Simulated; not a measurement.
Input of a run:

Contents of input.yaml:

```yaml
crystal:
  lattice:
    - [3.2498074647, 0.0, 0.0]
    - [-1.6249037323, 2.8144158218, 0.0]
    - [0.0, 0.0, 22.1820353282]
  atoms:
    - { symbol: Mo, position: [0.6666666667, 0.3333333333, 0.4502804] }
    - { symbol: Mo, position: [0.3333333333, 0.6666666667, 0.15159088] }
    - { symbol: Se, position: [0.3333333333, 0.6666666667, 0.3745676] }
    - { symbol: Se, position: [0.3333333333, 0.6666666667, 0.52593652] }
    - { symbol: S, position: [0.6666666667, 0.3333333333, 0.22068462] }
    - { symbol: S, position: [0.6666666667, 0.3333333333, 0.08254398] }
hamiltonian:
  xc: r2scan
  pseudopotentials: { kind: paw }
kpoints:
  mp_grid: { grid: [9, 9, 2] }
scf:
  occupations: { method: fermi_dirac, width: 0.05 }
output:
  forces: true
  stress: true
  eigenvalues: true
  write_density: true
  write_potential: true
  elf: true
  volumetric_format: npy
relax:
  f_tol: 0.01
  max_steps: 40
  cell: { stress_tol: 0.05 }
```

Potentials or basis: built-in PAW.

Command:

```console
$ dft run input.yaml --threads 2 --pin off --max-ram 5632MiB --backend cpu --events-out ev --progress --plain --runs-dir out
```

(1) Predict the relaxed volume.

(2) Estimate the space group after relaxing (to 0.05 Å).

(3) Estimate the relaxed cell.

## Answers

(1) 33.82 Å³/atom.

(2) P3m1 (No. 156).

(3) a = 3.249 Å, b = 3.249 Å, c = 22.199 Å, α = 90.00°, β = 90.00°, γ = 120.00°.

Caveat: odd divisions of the mesh miss points on the zone boundary, where band edges often lie, so the gap on the mesh can be too wide; the PAW data sets come from PBE, with cores solved anew for the run's functional, which leaves a small shift of forces and pressure; without dispersion, layers of such crystals drift apart on relaxing, which shifts levels and gaps; volumes and pressures include the vacuum.

Timing: the r2SCAN cell relaxation behind this (6 atoms in its input) took 1.7 min on 2 threads of Arm Neoverse V2, with a peak memory of 0.87 GiB. The host was shared with other jobs. The program was a development build.
